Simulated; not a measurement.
Runs of the program on AlPt. It takes space group Pm-3m (No. 221, cubic). The conventional cell has a = 3.092 Å, b = 3.092 Å, c = 3.092 Å, α = 90.00°, β = 90.00°, γ = 90.00°. Pt (site symmetry m-3m) is surrounded by 8 Al at 2.68 Å. Around Al (site symmetry m-3m) lie 8 Pt at 2.68 Å. Measurements of this composition are mostly on another form, of space group No. 198.

| level | cutoff (eV) | pressure (GPa) |
| --- | --- | --- |
| RPBE | 229 | (a) |
| LDA | 230 | -9.8 |
| BLYP | 229 | 6.9 |
| PBEsol | 229 | -5.7 |
| r2SCAN | 229 | -4.6 |
| revPBE | 229 | (b) |

Alike in all rows: task band structure; potentials or basis all-electron LAPW, scalar-relativistic; no spin polarisation; cell as given; k mesh 9 × 9 × 9; smearing fermi-dirac 0.05 eV; basis error allowed 0.001 eV/atom.

Task: Fill in the values left out.

Result: (a) 2.9; (b) 2.1.

Runs at the PBE level aren't shown here.

Time and hardware: 6 timed runs behind this (inputs of 2 atoms) took 13 to 16 s of wall time each (median 13 s), on one thread of Arm Neoverse V1. The hosts were shared, so the times are rough. The program was a development build.
